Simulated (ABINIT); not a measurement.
# AgI (Fm-3m) in ABINIT: settings compared

Aim: see how the results for AgI move with the level of theory and the settings. Levels: PBEsol, LDA, r2SCAN. Tasks: band structure.

Everything below comes from runs of ABINIT 10.8.3 (patched build). Logs are shortened: lines on timing, memory, paths and dates and some standing lists are left out, and cuts for length are marked. The log counts tension as positive stress, the text compression.

### 1 The structure

The structure is cubic, space group Fm-3m (No. 225). The conventional cell has a = 6.169 Å, b = 6.169 Å, c = 6.169 Å, α = 90.00°, β = 90.00°, γ = 90.00°. I (site symmetry m-3m) has 6 Ag at 3.08 Å as nearest neighbours. Around Ag (site symmetry m-3m) lie 6 I at 3.08 Å.

Measurements of this composition are mostly on another form, of space group No. 229.

### 2 Band structure, PBEsol

File run.abi:

```
# Datasets: ground state, then fixed potential
ndtset 2

# Pseudopotentials
pp_dirpath "./"
pseudos "I.upf, Ag.upf"

# Structure
acell 8.2432531924 8.2432531924 8.2432531924
rprim
     0.0000000000     0.7071067812     0.7071067812
     0.7071067812     0.0000000000     0.7071067812
     0.7071067812     0.7071067812     0.0000000000
ntypat 2
znucl 53 47
natom 2
typat 1 2
xred
     0.5000000000     0.5000000000     0.5000000000
     0.0000000000     0.0000000000     0.0000000000

# Plane-wave basis
ecut 41.0

# Exchange and correlation
ixc -116133

# Bands and occupations
occopt 3
tsmear 0.05 eV

# SCF cycle
nstep 100

# Output
iomode 3
prtwf 0
prteig 0
prtebands 0
enunit 1
prtden1 1

# Dataset 1
kptopt1 1
ngkpt1 8 8 8
nshiftk1 1
shiftk1 0.0 0.0 0.0
nband1 17
tolvrs1 1.0e-10

# Dataset 2: bands along G-X-W-K-G-L-U-W-L-K
iscf2 -2
getden2 1
nband2 23
nbdbuf2 4
tolwfr2 1.0e-11
kptopt2 -9
ndivsm2 5
prteig2 1
kptbounds2
     0.0000000000     0.0000000000     0.0000000000
     0.5000000000     0.0000000000     0.5000000000
     0.5000000000     0.2500000000     0.7500000000
     0.3750000000     0.3750000000     0.7500000000
     0.0000000000     0.0000000000     0.0000000000
     0.5000000000     0.5000000000     0.5000000000
     0.6250000000     0.2500000000     0.6250000000
     0.5000000000     0.2500000000     0.7500000000
     0.5000000000     0.5000000000     0.5000000000
     0.3750000000     0.3750000000     0.7500000000
```

Potentials or basis: PseudoDojo NC SR PBEsol v0.4.1 standard.

Command:

```
> mpirun --bind-to none -np 4 abinit run.abi > log 2>&1
```

run.abo:

```text
.Version 10.8.3 of ABINIT
 DATASET    1 : space group Fm -3 m (#225); Bravais cF (face-center cubic)
================================================================================
 Values of the parameters that define the memory need for DATASET  1.
     intxc =       0    ionmov =       0      iscf =       7    lmnmax =       6
     lnmax =       6     mgfft =      48  mpssoang =       3    mqgrid =    3001
     natom =       2  nloc_mem =       1    nspden =       1   nspinor =       1
    nsppol =       1      nsym =      48    n1xccc =    2501    ntypat =       2
    occopt =       3   xclevel =       2
       mpw =        4990          nfft =      110592          nkpt =          29
================================================================================
================================================================================

 DATASET    2 : space group Fm -3 m (#225); Bravais cF (face-center cubic)
================================================================================
 Values of the parameters that define the memory need for DATASET  2.
     intxc =       0    ionmov =       0      iscf =      -2    lmnmax =       6
     lnmax =       6     mgfft =      48  mpssoang =       3    mqgrid =    3001
     natom =       2  nloc_mem =       1    nspden =       1   nspinor =       1
    nsppol =       1      nsym =      48    n1xccc =    2501    ntypat =       2
    occopt =       3   xclevel =       2
       mpw =        4996          nfft =      110592          nkpt =          87
================================================================================
================================================================================

--------------------------------------------------------------------------------
------------- Echo of variables that govern the present computation ------------
--------------------------------------------------------------------------------
 -outvars: echo values of preprocessed input variables --------
            acell      8.2432531924E+00  8.2432531924E+00  8.2432531924E+00 Bohr
              amu      1.26904470E+02  1.07868200E+02
             ecut      4.10000000E+01 Hartree
           enunit           1
           getden1          0
           getden2          1
             iscf1          7
             iscf2         -2
                       outvar_i_n : Printing only first  50 k-points.
              ixc     -116133
           jdtset        1    2
                       outvar_i_n : Printing only first  50 k-points.
           kptopt1          1
           kptopt2         -9
         kptrlatt        8    0    0      0    8    0      0    0    8
          kptrlen1     6.59460255E+01
          kptrlen2     3.00000000E+01
            natom           2
            nband1         17
            nband2         23
           nbdbuf1          0
           nbdbuf2          4
           ndtset           2
           ndivsm1          0
           ndivsm2          5
            ngfft          48      48      48
             nkpt1         29
             nkpt2         87
            nstep         100
             nsym          48
           ntypat           2
           occopt           3
        prtebands           0
           prteig1          0
           prteig2          1
            prtwf           0
            rprim      0.0000000000E+00  7.0710678120E-01  7.0710678120E-01
                       7.0710678120E-01  0.0000000000E+00  7.0710678120E-01
                       7.0710678120E-01  7.0710678120E-01  0.0000000000E+00
           shiftk1     0.00000000E+00  0.00000000E+00  0.00000000E+00
           shiftk2     5.00000000E-01  5.00000000E-01  5.00000000E-01
          spgroup         225
           tolvrs1     1.00000000E-10
           tolvrs2     0.00000000E+00
           tolwfr1     0.00000000E+00
           tolwfr2     1.00000000E-11
           tsmear      1.83746611E-03 Hartree
            typat      1  2
                       outvars : Printing only first  50 k-points.
[... 199 lines left out ...]
 -3.1700E+00 -1.8300E+00 -1.8300E+00 -1.8300E+00 -3.1847E-01  3.8865E-02
  3.8865E-02  4.0532E-02  4.0532E-02  4.0532E-02  1.0580E-01  1.0580E-01
  1.0580E-01  1.8386E-01  4.5232E-01  4.5232E-01  4.5232E-01  4.9414E-01
  4.9883E-01  4.9883E-01  4.9883E-01  5.5439E-01  5.5439E-01
 Non-SCF case, kpt    2 (  0.03571  0.00000  0.03571), residuals and eigenvalues=
  6.42E-12  6.93E-12  4.51E-12  5.03E-12  3.03E-12  2.82E-12  4.14E-12  5.93E-12
  5.63E-12  8.41E-12  2.46E-12  5.46E-12  4.47E-12  1.47E-12  9.03E-12  4.52E-12
  4.62E-12  5.74E-12  2.93E-12  8.40E-12  7.80E-12  2.61E-09  8.89E-09
 -3.1700E+00 -1.8300E+00 -1.8300E+00 -1.8300E+00 -3.1817E-01  3.7345E-02
  3.8915E-02  4.0434E-02  4.0434E-02  4.0447E-02  1.0401E-01  1.0561E-01
[... 668 lines left out ...]
  7.64E-12  5.91E-12  5.38E-12  1.56E-12  2.00E-12  3.86E-12  7.49E-12  2.14E-12
  6.19E-12  2.55E-12  3.61E-12  5.85E-09  7.24E-08  3.22E-06  2.55E-05
 -3.1700E+00 -1.8301E+00 -1.8301E+00 -1.8300E+00 -2.9551E-01  3.9544E-03
  1.4615E-02  1.7245E-02  4.6301E-02  4.9260E-02  6.0184E-02  7.1124E-02
  1.1341E-01  2.3650E-01  3.7092E-01  4.2856E-01  4.3368E-01  4.9028E-01
  5.5688E-01  6.4541E-01  6.8951E-01  7.1598E-01  7.3934E-01
 Non-SCF case, kpt   87 (  0.37500  0.37500  0.75000), residuals and eigenvalues=
  5.08E-12  2.66E-12  3.92E-12  5.60E-12  3.91E-12  8.14E-12  1.95E-12  5.70E-12
  6.58E-12  7.48E-12  3.33E-12  2.29E-12  8.36E-13  3.40E-12  3.81E-12  3.64E-12
  2.41E-12  4.35E-12  9.66E-12  1.01E-07  3.40E-06  2.98E-05  4.17E-04
 -3.1700E+00 -1.8301E+00 -1.8301E+00 -1.8300E+00 -2.9541E-01  9.1906E-03
  1.4243E-02  1.9510E-02  4.6098E-02  4.9561E-02  5.9799E-02  6.7364E-02
  1.0734E-01  2.2786E-01  3.7211E-01  4.4001E-01  4.4208E-01  4.8634E-01
  5.6344E-01  6.5700E-01  7.0118E-01  7.1113E-01  7.3167E-01

--- !ResultsGS
iteration_state: {dtset: 2, }
comment   : Summary of ground state results
lattice_vectors:
- [  0.0000000,   5.8288602,   5.8288602, ]
- [  5.8288602,   0.0000000,   5.8288602, ]
- [  5.8288602,   5.8288602,   0.0000000, ]
lattice_lengths: [   8.24325,    8.24325,    8.24325, ]
lattice_angles: [ 60.000,  60.000,  60.000, ] # degrees, (23, 13, 12)
lattice_volume:   3.9607818E+02
convergence: {deltae:  0.000E+00, res2:  0.000E+00, residm:  9.997E-12, diffor:  0.000E+00, }
etotal    :  -1.67857498E+02
entropy   :   0.00000000E+00
fermie    :   1.66366701E-01
cartesian_stress_tensor: null
pressure_GPa: null
xred      :
- [  5.0000E-01,   5.0000E-01,   5.0000E-01,  I]
- [  0.0000E+00,   0.0000E+00,   0.0000E+00, Ag]
cartesian_forces: null
force_length_stats: {min: null, max: null, mean: null, }
...

 Integrated electronic density in atomic spheres:
 ------------------------------------------------
 Atom  Sphere_radius  Integrated_density
    1        2.00000          2.85653413
    2        2.00000         16.37160533
================================================================================

 ----iterations are completed or convergence reached----

 Mean square residual over all n,k,spin=   44.912E-13; max=  99.969E-13
 reduced coordinates (array xred) for    2 atoms
       0.500000000000      0.500000000000      0.500000000000
       0.000000000000      0.000000000000      0.000000000000

 cartesian coordinates (angstrom) at end:
    1      3.08449999795316     3.08449999795316     3.08449999795316
    2      0.00000000000000     0.00000000000000     0.00000000000000
 length scales=  8.243253192400  8.243253192400  8.243253192400 bohr
              =  4.362141730162  4.362141730162  4.362141730162 angstroms
 Eigenvalues (   eV  ) for nkpt=  87  k points:
 kpt#   1, nband= 23, wtk=  1.00000, kpt=  0.0000  0.0000  0.0000 (reduced coord)
 -86.26111  -49.79794  -49.79794  -49.79794   -8.66597    1.05757    1.05757    1.10293
   1.10293    1.10293    2.87887    2.87887    2.87887    5.00304   12.30829   12.30829
  12.30829   13.44632   13.57391   13.57391   13.57391   15.08564   15.08564
 kpt#   2, nband= 23, wtk=  1.00000, kpt=  0.0357  0.0000  0.0357 (reduced coord)
 -86.26112  -49.79795  -49.79795  -49.79795   -8.65791    1.01621    1.05894    1.10027
   1.10027    1.10061    2.83031    2.87381    2.87381    5.13575   12.15281   12.25863
  12.25863   13.12597   13.64269   13.68398   13.68398   15.09837   15.46938
 kpt#   3, nband= 23, wtk=  1.00000, kpt=  0.0714  0.0000  0.0714 (reduced coord)
 -86.26112  -49.79797  -49.79796  -49.79796   -8.63417    0.89851    1.06301    1.09303
   1.09303    1.09377    2.72415    2.85785    2.85785    5.48428   11.84124   12.15515
  12.15515   12.31489   13.96828   13.96828   14.07683   15.13662   16.05900
 kpt#   4, nband= 23, wtk=  1.00000, kpt=  0.1071  0.0000  0.1071 (reduced coord)
 -86.26111  -49.79799  -49.79797  -49.79797   -8.59601    0.72416    1.06958    1.08276
   1.08319    1.08319    2.61813    2.82899    2.82899    5.95748   11.47208   11.50836
  12.06328   12.06328   14.35954   14.35954   14.61349   15.20065   16.50919
 kpt#   5, nband= 23, wtk=  1.00000, kpt=  0.1429  0.0000  0.1429 (reduced coord)
[... 317 lines left out ...]
   1.27000    1.32457    1.60761    2.48666    3.44257    7.00687    9.59207   10.92302
  11.53681   13.79725   15.09228   16.29972   18.14324   19.18117   20.56127
 kpt#  85, nband= 23, wtk=  1.00000, kpt=  0.4028  0.4028  0.6944 (reduced coord)
 -86.26109  -49.79835  -49.79823  -49.79807   -8.04903   -0.04902    0.38002    0.41238
   1.26452    1.33208    1.61777    2.17705    3.26183    6.70503    9.92075   11.30259
  11.61347   13.55432   15.08100   16.93434   18.48801   19.38909   20.37585
 kpt#  86, nband= 23, wtk=  1.00000, kpt=  0.3889  0.3889  0.7222 (reduced coord)
 -86.26109  -49.79834  -49.79826  -49.79809   -8.04121    0.10761    0.39768    0.46927
   1.25992    1.34044    1.63769    1.93538    3.08611    6.43536   10.09332   11.66169
  11.80107   13.34111   15.15355   17.56250   18.76258   19.48274   20.11843
 kpt#  87, nband= 23, wtk=  1.00000, kpt=  0.3750  0.3750  0.7500 (reduced coord)
 -86.26109  -49.79834  -49.79826  -49.79810   -8.03857    0.25009    0.38756    0.53089
   1.25440    1.34863    1.62721    1.83307    2.92089    6.20044   10.12550   11.97323
  12.02971   13.23404   15.33195   17.87795   19.07999   19.35071   19.90968

== END DATASET(S) ==============================================================
================================================================================

 -outvars: echo values of variables after computation  --------
            acell      8.2432531924E+00  8.2432531924E+00  8.2432531924E+00 Bohr
           etotal1    -1.6785749797E+02
            fcart1    -0.0000000000E+00 -0.0000000000E+00 -0.0000000000E+00
                      -0.0000000000E+00 -0.0000000000E+00 -0.0000000000E+00
            rprim      0.0000000000E+00  7.0710678120E-01  7.0710678120E-01
                       7.0710678120E-01  0.0000000000E+00  7.0710678120E-01
                       7.0710678120E-01  7.0710678120E-01  0.0000000000E+00
           strten1     1.1044298532E-04  1.1044298532E-04  1.1044298532E-04
                       0.0000000000E+00  0.0000000000E+00  0.0000000000E+00
           xangst      3.0844999980E+00  3.0844999980E+00  3.0844999980E+00
                       0.0000000000E+00  0.0000000000E+00  0.0000000000E+00
             xred      5.0000000000E-01  5.0000000000E-01  5.0000000000E-01
                       0.0000000000E+00  0.0000000000E+00  0.0000000000E+00
 Calculation completed.
```

Wall time 79 s (4 MPI ranks of Intel Xeon Platinum 8259CL at 2.50GHz (Skylake/Cascade Lake), shared host); peak memory 0.48 GiB.

Results:

```yaml
Free_energy: -4567.6352 eV
Pressure: -3.2 GPa
Band_gap_on_the_k_mesh: 0.63 eV, indirect (least direct gap 2.12 eV)
Band_gap_along_the_path: 0.63 eV, indirect (least direct gap 2.12 eV)
Valence_electrons_inside_the_program's_atomic_spheres: I 2.86; Ag 16.37
```

Levels at the corners of the path, in eV from the valence-band top:
```tsv
point	band 9	band 10	band 11	band 12	band 13	band 14	band 15	band 16	band 17	band 18
Γ	-3.06	-3.06	-1.29	-1.29	-1.29	0.84	8.14	8.14	8.14	9.28
X	-2.78	-2.78	-2.63	-2.34	-2.34	0.63	5.54	9.07	9.79	9.79
W	-2.78	-2.72	-2.48	-2.48	-1.89	3.01	5.89	6.91	6.91	11.19
K	-2.91	-2.82	-2.54	-2.33	-1.25	2.03	5.96	7.81	7.86	9.07
Γ	-3.06	-3.06	-1.29	-1.29	-1.29	0.84	8.14	8.14	8.14	9.28
L	-2.86	-2.86	-2.54	0.00	0.00	3.28	5.33	5.33	5.79	10.43
U	-2.91	-2.82	-2.54	-2.33	-1.25	2.03	5.96	7.81	7.86	9.07
W	-2.78	-2.72	-2.48	-2.48	-1.89	3.01	5.89	6.91	6.91	11.19
L	-2.86	-2.86	-2.54	0.00	0.00	3.28	5.33	5.33	5.79	10.43
K	-2.91	-2.82	-2.54	-2.33	-1.25	2.03	5.96	7.81	7.86	9.07
```

Caveat: spin-orbit coupling is left out, which moves the levels of the heavy elements.

(Continued in part 2 of 2.)
